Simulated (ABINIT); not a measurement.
A run of ABINIT 10.8.3 (patched build):

run.abi

```
# Pseudopotentials
pp_dirpath "./"
pseudos "Ti.upf, Si.upf"

# Structure
acell 2.7897730971 2.7897730971 3.803934 Angstrom
rprim
     0.6510128017    -0.7590667507     0.0000000000
     0.6510128017     0.7590667507     0.0000000000
     0.0000000000     0.0000000000     1.0000000000
ntypat 2
znucl 22 14
natom 2
typat 1 2
xred
     0.5000000000     0.5000000000     0.0000000000
     0.0000000000     0.0000000000     0.5000000000
chkprim 0
chksymtnons 0
tolsym 1.0e-6

# Plane-wave basis
ecut 42.0

# k points
kptopt 1
ngkpt 10 10 7
nshiftk 1
shiftk 0.0 0.0 0.0

# Exchange and correlation
ixc 11

# Bands and occupations
nband 12
occopt 3
tsmear 0.05 eV

# SCF cycle
nstep 100
tolvrs 1.0e-10

# Output
iomode 3
prtwf 0
prtden 0
prteig 0
prtebands 0
enunit 2
```

Potentials or basis: PseudoDojo NC SR PBE v0.5 standard.

Launch:

```console
$ abinit run.abi > log 2>&1
```

Hardware: 1 thread of Arm Neoverse V1 (shared host).

Problem. How long does it take, and how much memory?

Solution. It took 120 s on 1 thread of Arm Neoverse V1, with other jobs on the host, peak memory 0.12 GiB. Counts: scf iterations 11, mpi ranks 1, k points 124, bands 12, plane waves 2588.
